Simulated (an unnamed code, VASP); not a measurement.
One calculation of MgSe, two programs

```
Mg Se
1.0
     4.22147    0.00000    0.00000
    -2.11073    3.65590    0.00000
     0.00000    0.00000    6.81672
Mg Se
2 2
Direct
  0.66667 0.33333 0.49831
  0.33333 0.66667 0.99831
  0.66667 0.33333 0.87669
  0.33333 0.66667 0.37669
```

The cell comes from a database or a generator and needn't be the stable form of this composition.

Alike in both runs: task electric field gradients; functional PBE; k mesh 8 × 8 × 4; occupations fermi-dirac, width 0.02 eV; no spin polarisation.

|  | VASP | unnamed code |
| --- | --- | --- |
| version | VASP 6.6.1 | unnamed code |
| potentials or method | VASP PAW PBE potentials, release 64 (Mg, Se) | plane-wave PAW, scalar-relativistic |
| plane-wave cutoff (eV) | 520 | 420 |
| valence electrons in the cell | 16 | 52 |

```tsv
	VASP	unnamed code	unnamed code less VASP
gap on the k mesh at the Fermi level (eV)	2.66	2.67	+0.008
pressure (GPa)	1.1	1.1	+0.05
rms of the force components (eV/Å)	0.006	0.006	+0.0004
Vzz of the field gradient on the site that differs most (V/Å²)	-1.0	-1.1	-0.09
```

Atom by atom the forces differ by 0.000 eV/Å (rms over components). The two sets of potentials don't hold the same shells in valence.

Cost of the runs:

- unnamed code: 9.8 s of wall time on 1 thread of an Arm Neoverse V2, started by `dft run input.yaml --threads 1 --pin off --max-ram 2560MiB --backend cpu --events-out ev --progress --plain --runs-dir out`.

Each time is that of a single run on a host shared with other jobs, which can slow it. A run may also have computed things that aren't shown. The unnamed code was a development build. These times show the scale of the cost.
